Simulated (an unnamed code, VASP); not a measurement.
# Cross-check of B17P18 (V_B) between VASP and the unnamed code, part 2 of 2

Aim: how closely do two programs agree when they are given the same cell, functional and k mesh? The cell is taken from a series of runs on this material, whose earlier steps may have relaxed, scaled, displaced or heated it; both programs get it as it stands.

VASP 6.6.1 and the unnamed code.

So far. Step 3 (VASP: single point, r2SCAN, pair 1): The run ends at a pressure of -1.06 GPa, with forces up to 1.4 eV/Å.

## 5. The unnamed code: single point, r2SCAN, pair 2

Level of this step: the unnamed code beside VASP: Kohn-Sham DFT, plane waves, r2SCAN (unnamed code).

A single point takes one fixed geometry, so differences don't come from the geometry; what else differs is listed under the comparison.

The cell is taken from a series of runs on this material, whose earlier steps may have relaxed, scaled, displaced or heated it; both programs get it as it stands.

Contents of input.yaml:

```yaml
crystal:
  checkpoint: "../qm1_M2.relax.run"
  host: checkpoint
total_charge: -1
basis:
  ecutwfc: 500
  xc_grid: 2
hamiltonian:
  xc: r2scan
  pseudopotentials: { kind: paw, paw: { folder: soft_1 } }
kpoints:
  mp_grid: { grid: [2, 2, 2], shift: [0.5, 0.5, 0.5] }
magnetization:
  spin_polarized: true
  initial_magnetization: 2
  spin_locking: { lock_magnetization: hard }
scf:
  occupations: { method: fermi_dirac, width: 0.01 }
  max_iter: 80
output:
  forces: true
  eigenvalues: true
  charged_corrections:
    epsilon: 9.31
    static_epsilon: 9.42
    defect_position: [0.5, 0.333333, 0.666667]
  eigenstates: { localisation: true }
  populations: true
  efg: {}
checkpoint:
  read: "../qm1_M2.relax.run"
  write: "../qm1_M2.point.run"
  compress: false
  write_wavefunctions: false
  write_every: 100000
```

Launch:

```bash
> dft run input.yaml --threads 4 --pin off --max-ram 7536MiB --backend cpu --events-out ev --progress --plain --runs-dir out
```

Numbers of over 12 decimals in the logs are rounded to 6 here.

What it wrote:

```text
[...]
Crystal: 35 atoms, lattice volume = 420.086 Å³
Basis set: ecut = 500 eV, 10687 PW (Γ), exchange–correlation on 96×144×144 points (8 copies of the dense FFT grid, shifted against one another)
Bands: 107, of which v1, the nominal top of the filled ones, is band 71 counted from 1 (70 counted from 0)
Symmetry: 1 space group operations
[...]
k-points: 4 of 8 (time reversal used)
[...]
--- Löwdin populations: 35 sites ---
  site symbol       q [e]    m [muB]
     0      B      3.6456    -0.0001
     1      P      4.2961     0.0700
     2      B      3.6472    -0.0046
     3      P      4.6095     0.3791
     4      B      3.6413     0.0019
     5      P      4.6172     0.3305
     6      B      3.6428     0.0104
     7      P      4.3183     0.0039
[...]
31      B      3.6366     0.0220
    32      P      4.3104     0.0339
    33      B      3.6560     0.0109
    34      P      4.3166     0.0048
  spilling = 0.008682 (of n_electrons = 142.000000)
```

Wall time 15 s (4 threads of AMD EPYC 9B45 (Zen 5), shared host); peak memory 1.8 GiB.

## 6. VASP: single point, r2SCAN, pair 2

The same cell, functional, mesh and smearing now go to VASP, with its own data sets.

Contents of INCAR:

```
SYSTEM = B17P18
PREC = Accurate
ENCUT = 460
EDIFF = 1E-06
NELM = 200
ISMEAR = -1
SIGMA = 0.01
LREAL = Auto
ALGO = Normal
METAGGA = R2SCAN
LASPH = .TRUE.
NELECT = 142
NBANDS = 96
ISPIN = 2
MAGMOM = 0 -0 0.01 0.01 0.01 0.04 0 0 0.01 0.02 -0 0.02 0.01 0.02 0 0.02 0.01 0.03 0.13 0.12 0 0.12 0 0.02 0.03 0 0.02 0.15 0.01 0 0.01 0 0 0.02 0
LORBIT = 11
LWAVE = .FALSE.
LCHARG = .FALSE.
ISIF = 2
ISYM = 0
NUPDOWN = 2
GGA_COMPAT = .FALSE.
LMIXTAU = .TRUE.
KPAR = 4
```

Contents of POSCAR:

```
B17P18
1.0
    0.0000000000      4.5363708171      4.5363708171
    6.8045562257      0.0000000000      6.8045562257
    6.8045562257      6.8045562257      0.0000000000
B P
17 18
Direct
    0.9955451073      0.0021652645      0.0016387138
    0.9952125102      0.0014720341      0.3354584134
    0.9952152774      0.0019472101      0.6679749334
    0.9987539404      0.3342450533      0.0022336012
    0.9952530241      0.3339708133      0.3359545309
    0.9988205895      0.3346803804      0.6686772279
    0.9958537051      0.6682439379      0.0021517499
    0.9955205179      0.6676938679      0.3361159297
    0.9987853431      0.6682772947      0.6681967157
    0.4954045599      0.0036790045      0.9995235570
    0.4944826927      0.0013715080      0.3353401562
    0.4924539011      0.0028876096      0.6659952205
    0.4948970589      0.3341828986      0.0023304465
    0.4924600173      0.3320189702      0.3368921938
    0.4947532384      0.6686033043      0.0026228189
    0.4953827446      0.6655303916      0.3376768441
    0.4948724479      0.6683748749      0.6681431260
    0.3735190355      0.2504757824      0.2493740521
    0.3820477645      0.2487682596      0.5827857383
    0.3737259762      0.2534351240      0.9161838350
    0.3730179481      0.5815912400      0.2519291483
    0.3737421045      0.5820992404      0.5874804539
    0.3738078244      0.5831260059      0.9170814973
    0.3722337471      0.9164737140      0.2505038171
    0.3735099992      0.9153997004      0.5844382089
    0.3730390884      0.9179006300      0.9155872679
    0.8710862038      0.2504727251      0.2513821357
    0.8767711216      0.2500635560      0.5841119188
    0.8745120985      0.2507720015      0.9168217656
    0.8722593905      0.5829067496      0.2513283487
    0.8745584581      0.5828704478      0.5847406298
    0.8727128889      0.5836195067      0.9175323057
    0.8725288281      0.9166261899      0.2505521566
    0.8711095035      0.9174215736      0.5844520594
    0.8722436125      0.9174427198      0.9168328377
```

Contents of KPOINTS:

```
Points of the shifted mesh
8
Reciprocal
 0.2500000000  0.2500000000  0.2500000000 1
 0.2500000000  0.2500000000  0.7500000000 1
 0.2500000000  0.7500000000  0.2500000000 1
 0.2500000000  0.7500000000  0.7500000000 1
 0.7500000000  0.2500000000  0.2500000000 1
 0.7500000000  0.2500000000  0.7500000000 1
 0.7500000000  0.7500000000  0.2500000000 1
 0.7500000000  0.7500000000  0.7500000000 1
```

Potentials, in the order of the species: B and P (PBE family, release 64).

Launch:

```bash
> mpirun -np 4 vasp_std
```

What it wrote:

```text
[banner, memory and clock lines left out]
running    4 mpi-ranks, on    1 nodes
[...]
[... a notice as in an earlier step ...]

 LDA part: xc-table for (None), standard interpolation
 POSCAR, INCAR and KPOINTS ok, starting setup
[...]
entering main loop
       N       E                     dE             d eps       ncg     rms          rms(c)
DAV:   1     0.353690111922E+03    0.35369E+03   -0.59889E+04  3072   0.123E+03
DAV:   2    -0.284268348445E+03   -0.63796E+03   -0.60367E+03  3744   0.219E+02
DAV:   3    -0.325140207999E+03   -0.40872E+02   -0.40277E+02  3832   0.527E+01
DAV:   4    -0.325976496832E+03   -0.83629E+00   -0.83074E+00  3872   0.811E+00
DAV:   5    -0.325996965190E+03   -0.20468E-01   -0.20429E-01  3808   0.117E+00BRMIX: very serious problems
 the old and the new charge density differ
 old charge density:   141.00000 new  142.00000
BRMIX: very serious problems
 the old and the new charge density differ
 old charge density:   141.00000 new  142.00000
BRMIX: very serious problems
 the old and the new charge density differ
 old charge density:   141.00000 new  142.00000
BRMIX: very serious problems
 the old and the new charge density differ
 old charge density:   141.00000 new  142.00000
    0.330E+01
DAV:   6    -0.306533269876E+03    0.19464E+02   -0.19657E+01  3488   0.118E+01    0.201E+01
DAV:   7    -0.288187305448E+03    0.18346E+02   -0.46533E+00  3800   0.625E+00    0.501E+00
DAV:   8    -0.292364115380E+03   -0.41768E+01   -0.58998E+00  3440   0.741E+00    0.252E+00
DAV:   9    -0.292721034598E+03   -0.35692E+00   -0.38430E-01  3768   0.214E+00    0.123E+00
[...]
DAV:  18    -0.292806484451E+03   -0.17792E-05   -0.70344E-07  1920   0.313E-03    0.248E-03
DAV:  19    -0.292806485703E+03   -0.12519E-05   -0.60035E-07  1920   0.315E-03    0.169E-03
DAV:  20    -0.292806485823E+03   -0.11924E-06   -0.74127E-08  1920   0.976E-04
   1 F= -.29280649E+03 E0= -.29280649E+03  d E =-.105971E-05  mag=     2.0000
```

Parts of OUTCAR (step 6):

```text
  Total       12.5162049      8.1431937      8.1486171      0.7316337     -3.8128358      0.7470508
  in kB       47.7358973     31.0575500     31.0782342      2.7903978    -14.5418788      2.8491976
  external PRESSURE =      36.6238938 kB  Pullay stress =       0.0000000 kB

 POSITION                                       TOTAL-FORCE (eV/Angst)
 -----------------------------------------------------------------------------------
      0.02588      4.52731      4.53090        -0.355861      0.003061      0.012372
      2.29266      6.79730      4.52467        -0.296492      0.014224      0.016369
      4.55852      9.05994      4.52792        -0.240711      0.060400      0.143989
      2.28959      4.54592      6.80511        -0.246263     -0.033347     -0.064569
      4.55854      6.80086      6.78736        -0.239906      0.135435      0.061364
      6.82740      9.08107      6.80837        -0.548213      0.074531      0.077876
      4.56175      4.53220      9.06467        -0.273373      0.024381      0.023366
      6.83048      6.80317      9.05941        -0.355564      0.012744      0.003490
      9.09411      9.07764      9.07819        -0.245794     -0.066079     -0.034354
      6.82635      9.04865      2.27237        -0.034143      0.042927      0.008741
      2.29117      4.52500      2.25249        -0.339444      0.026712      0.026777
      4.55145      6.76576      2.25360        -0.193351      0.274754      0.145273
      2.28982      2.26089      4.51900        -0.408127      0.071160      0.201112
      4.55164      4.52638      4.49322        -0.194451      0.146109      0.269796
[...]
-----------------------------------------------------------------------------------
    total drift:                               -0.001320      0.011484      0.012675

  FREE ENERGIE OF THE ION-ELECTRON SYSTEM (eV)
  ---------------------------------------------------
  free  energy   TOTEN  =      -292.8064858225 eV

  energy  without entropy=     -292.8064847628  energy(sigma->0) =     -292.80648529

 magnetization (x)
# of ion       s       p       d       tot
------------------------------------------
    1       -0.000   0.000   0.000   0.000
    2       -0.001  -0.001   0.000  -0.002
    3        0.001   0.007   0.000   0.008
    4        0.001   0.010   0.000   0.011
    5        0.001   0.007   0.000   0.008
    6        0.006   0.034   0.000   0.040
    7        0.000   0.001   0.000   0.001
    8       -0.000   0.000   0.000   0.000
    9        0.001   0.010   0.000   0.011
   10        0.002   0.019   0.000   0.021
   11       -0.001  -0.001   0.000  -0.002
   12        0.003   0.018   0.000   0.021
   13        0.001   0.011   0.000   0.012
[...]
--------------------------------------------------
tot          0.141   1.021   0.000   1.161

[... 2 parts as in an earlier step ...]

[... 1 further part left out ...]
[key lines of the parts left out:]
E-fermi :   7.7614
```

The run ends at a pressure of 3.66 GPa, with forces up to 0.88 eV/Å.

## 7. Side by side

Compared:

```csv
quantity,unnamed code,VASP,difference
"total moment, fixed by the input (μB)",2.00,2.00,0.00
moment on P28 (μB),0.15,0.23,-0.07
moment on P19 (μB),0.13,0.20,-0.07
moment on P20 (μB),0.12,0.17,-0.06
moment on P22 (μB),0.12,0.17,-0.06
```

Forces on 9 of the 35 atoms, those with the largest forces and the largest differences (eV/Å; atoms numbered as in POSCAR):

```
atom         unnamed x, y, z            VASP x, y, z
  B6    -0.552, 0.076, 0.079    -0.548, 0.075, 0.078
 B12    -0.197, 0.273, 0.141    -0.193, 0.275, 0.145
 B13    -0.404, 0.078, 0.201    -0.408, 0.071, 0.201
 B17    -0.407, 0.206, 0.078    -0.412, 0.206, 0.072
 P19   0.520, -0.487, -0.486   0.491, -0.519, -0.521
 P22  -0.068, -0.098, -0.032  -0.041, -0.125, -0.002
 P28     0.210, 0.120, 0.130     0.187, 0.152, 0.159
 P29   0.414, -0.060, -0.046   0.411, -0.058, -0.044
 P31   0.410, -0.053, -0.067   0.408, -0.055, -0.062
```

The forces differ by 10 meV/Å r.m.s., which is 5.0 % of the r.m.s. force of 0.202 eV/Å (both taken over all components). The cell carries a charge of -1 e against a uniform background, so its pressure also hangs on how the neutralising background is counted, and in a defect's cell a gap may be the spacing between its levels.

## 8. Summary of results

```yaml
r_m_s_force_difference_single_point_r2scan_pair_1: 8.6 % of the r.m.s. force
r_m_s_force_difference_single_point_r2scan_pair_2: 5.0 % of the r.m.s. force
```

What this shows: The r.m.s. force difference is 8.6 % of the r.m.s. force (single point, r2SCAN, pair 1), beyond the 3 % picked in this series as the mark of a large difference. What causes the difference of the single point, r2SCAN, pair 1 pair stays open here. Pairs 1 and 2 hold one cell, so they aren't independent. How closely two codes agree says nothing of how well the functional describes the real material.

[Lines on the potential files, build, host, timing and source positions are cut from VASP's logs without a mark.]

[Logs are printed without paths, hosts, clocks, repeated set-up lines and the standing remarks that a program may print on its own settings, such as how far it seeks lower states.]

[Hosts, paths, dates, database ids (printed as entryN), source tags and the programs' standing remarks are cut or masked in the printed files.]

[VASP runs that did not converge can be left out without a line of their own.]
